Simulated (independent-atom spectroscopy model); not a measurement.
# Neutron scattering length density of V₂NiTe₂O₁₀

Material: V₂NiTe₂O₁₀, density 5.348 g/cm³ (from a cell in the Crystallography Open Database). Calculated from tabulated bound coherent scattering lengths (real part) and cross sections, with absorption scaled as 1/v; nuclear scattering only.

Wavelength 4.75 Å.

* Scattering length density: 4.41 × 10⁻⁶ Å⁻²
* Critical q: 0.0149 Å⁻¹
* Absorption coefficient: 0.355 cm⁻¹
* Incoherent coefficient: 0.0869 cm⁻¹
* N × coherent cross section (no crystal structure): 0.359 cm⁻¹
* 1/e length, absorption and incoherent: 22.6 mm
* X-ray scattering length density at Cu Kα (rₑNΣf₁, Henke): 40.3 × 10⁻⁶ Å⁻²
